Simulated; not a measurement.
**AlRh: the effect of functional**

Crystal: AlRh.

```xyz
2
Lattice="3.0357 0.0000 0.0000 0.0000 3.0357 0.0000 0.0000 0.0000 3.0357" Properties=species:S:1:pos:R:3 pbc="T T T"
Rh    1.5179    1.5179    1.5179
Al    0.0000    0.0000    0.0000
```

The cell comes from a database or a generator and needn't be the stable form of this composition.

The cell isn't the ideal one: volume scaled by 1.06.

Alike in all runs:

* Program: an electronic-structure code
* Task: single point
* Potentials or basis: built-in PAW
* k mesh: 9 × 9 × 9
* Occupations: fermi-dirac, width 0.05 eV
* Spin: no spin polarisation

```tsv
functional	cutoff	pressure (GPa)
LDA	420 eV (not typed: the program's choice for these potentials)	-16.2
PBEsol	420 eV (not typed: the program's choice for these potentials)	?
r2SCAN	500 eV (not typed: the program's choice for these potentials)	-11.0
```

Problem. What does the run with functional PBEsol give?

Solution. Pressure -11.8 GPa.

Caveats: the PAW data sets come from PBE, with cores solved anew for the run's functional, which leaves a small shift of forces and pressure.

Wall-clock times with 2 atoms in the input: LDA single point, 1.5 s; PBEsol single point, 1.9 s; r2SCAN single point, 3.2 s. They ran on one thread of Intel Xeon at 2.3 GHz. Each time covers all that its run computed. The hosts were shared with other jobs. The program was a development build.
